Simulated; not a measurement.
Crystal: MoPt2.

```xyz
3
Lattice="-1.3740 1.9575 4.1190 1.3740 -1.9575 4.1190 1.3740 1.9575 -4.1190" Properties=species:S:1:pos:R:3 pbc="T T T"
Pt    0.0000    0.0000    2.9080
Pt    0.0000    0.0000    5.3300
Mo    0.0000    0.0000    0.0000
```

Base run:

```yaml
Program: an electronic-structure code
Functional: LDA
Potentials_or_basis: all-electron LAPW, scalar-relativistic
Cutoff: 346 eV (chosen from the basis error)
Basis_error_allowed: 0.002 eV/atom
k_mesh: 12 × 12 × 12
Occupations: fermi-dirac, width 0.05 eV
Spin: no spin polarisation
```

Its results: pressure 6.0 GPa; largest force 4.764 eV/Å.

Q: The run is repeated on the same cell with these changes: functional from LDA to r2SCAN. What comes out?

A: Pressure 16.7 GPa; largest force 5.104 eV/Å.

Caveats: forces of over 1 eV/Å show positions far from the minimum, so gaps and moduli don't describe the material at rest.

Wall time of the runs with 3 atoms in the input: LDA band structure, 2.7 min; r2SCAN band structure, 3.1 min. They ran on 2 threads of Arm Neoverse V2. This isn't a like-for-like benchmark. The hosts were shared, and the program was a development build.
